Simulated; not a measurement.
# BeCo: how the free axis answers a strain

BeCo, Pm-3m, a = 2.566 Å. The structure is a COD entry; whether it is the stable form wasn't checked. The program: PBEsol, PAW, 420 eV, Γ-centred 20×20×20 mesh on 2 atoms, Gaussian smearing 0.10 eV; collinear spin, largest moment 0.4 μB. Series: biaxial strain in the a-b plane, c and atoms relaxed; x is the strain in per cent. y is the change of c in per cent of 2.566 Å.

| x (%) | y (%) |
| --- | --- |
| -3.0 | ? |
| -2.0 | 1.91 |
| -1.0 | 0.91 |
| 0.0 | 0.00 |
| 1.0 | -0.87 |
| 2.0 | -1.67 |
| 3.0 | -2.43 |

Q: Fit y = c1 x + c2 x² to the other rows, say what c1 measures, and predict the missing y.

A: Least squares on the rows shown. y = −0.8949 x + 0.02863 x². With no stress along c, c1 = −2C12/C11 = -0.895. At x = -3.0 the fit asked for gives 2.94 %. The run gave 2.99 %, so the fit is 0.05 % too low, 0.92 % of the span of the series, against an rms of 0.007 % on the fitted rows. The row lies outside the fitted range. With a term in x³ added, a fit to the same known rows predicts 2.96 %, which recovers part of the miss; the known rows don't hold the rest.

Wall time of the runs with 2 atoms in the input, where recorded: PBEsol single point, 17 s; PBEsol cell relaxation (6 runs), 2.4 to 4.7 min each. They ran on one thread of Arm Neoverse V1. This isn't a like-for-like benchmark. The hosts were shared, so the times are rough. The program was a development build.
